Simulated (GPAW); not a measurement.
Input of a GPAW 26.7.0 run:

The input run.py:

```python
from ase import Atoms
from ase.eos import EquationOfState
from ase.io import Trajectory
from ase.units import GPa
from gpaw import GPAW, PW

atoms = Atoms(['Mo', 'Mo', 'Se', 'Se', 'Se', 'Se'],
              cell=[[3.288, 0.0, 0.0],
                    [-1.644, 2.8474915276, 0.0],
                    [0.0, 0.0, 12.9]],
              scaled_positions=[[0.6666666667, 0.3333333333, 0.75],
                                [0.3333333333, 0.6666666667, 0.25],
                                [0.6666666667, 0.3333333333, 0.375],
                                [0.3333333333, 0.6666666667, 0.875],
                                [0.6666666667, 0.3333333333, 0.125],
                                [0.3333333333, 0.6666666667, 0.625]],
              pbc=True)

traj = Trajectory('eos.traj', 'w')
volumes, energies = [], []
for x in [0.94, 0.96, 0.98, 1.0, 1.02, 1.04, 1.06]:
    a = atoms.copy()
    a.set_cell(atoms.cell * x**(1 / 3), scale_atoms=True)
    calc = GPAW(mode=PW(600),
                xc='PBE',
                kpts={'size': (6, 6, 2), 'gamma': True},
                occupations={'name': 'fermi-dirac', 'width': 0.05},
                nbands=46,
                convergence={'density': 1e-05, 'energy': 1e-05},
                maxiter=150,
                txt=f'eos-{x:.2f}.txt')
    a.calc = calc
    energies.append(a.get_potential_energy(force_consistent=True))
    volumes.append(a.get_volume())
    p = -a.get_stress()[:3].mean() / GPa
    calc.write(f'eos-{x:.2f}.gpw')
    traj.write(a)
    print(f'{x:.2f} {volumes[-1]:10.4f} A^3 {energies[-1]:14.6f} eV {p:9.3f} GPa', flush=True)

v0, e0, B = EquationOfState(volumes, energies, eos='birchmurnaghan').fit()
print(f'V0 = {v0:.4f} A^3, E0 = {e0:.6f} eV, B0 = {B / GPa:.2f} GPa')
```

Potentials or basis: GPAW PAW data sets (gpaw-data 1.2.1), pw.

Command:

```console
$ OMP_NUM_THREADS=1 python run.py
```

Task: Predict the equilibrium volume.

Result: 21.38 Å³/atom (rough: see the caveat).

Task: Predict the bulk modulus at fixed shape and positions.

Result: 116 GPa (rough).

Energy against volume, from the lowest point:
| volume (Å³/atom) | energy (meV/atom) |
| --- | --- |
| 18.922 | 127.53 |
| 19.324 | 85.91 |
| 19.727 | 53.57 |
| 20.129 | 29.59 |
| 20.532 | 13.15 |
| 20.935 | 3.51 |
| 21.337 | 0.00 |

Caveat: the k mesh is coarse (spacing up to 0.37 Å⁻¹), so the values aren't converged; the minimum lies near or beyond the end of the volumes run; the cell was scaled at fixed shape and fractional positions, which overstates the stiffness of a crystal with free parameters, most of all of layers and chains; this functional lacks dispersion, which binds the layers, so the pressure and a relaxed spacing across them are unreliable.

Run time: the PBE equation of state behind this (6 atoms in its input) needed 6.6 min of wall time on one thread of AMD EPYC 7R43 (Zen 3). The host was shared with other jobs, which can slow a run.
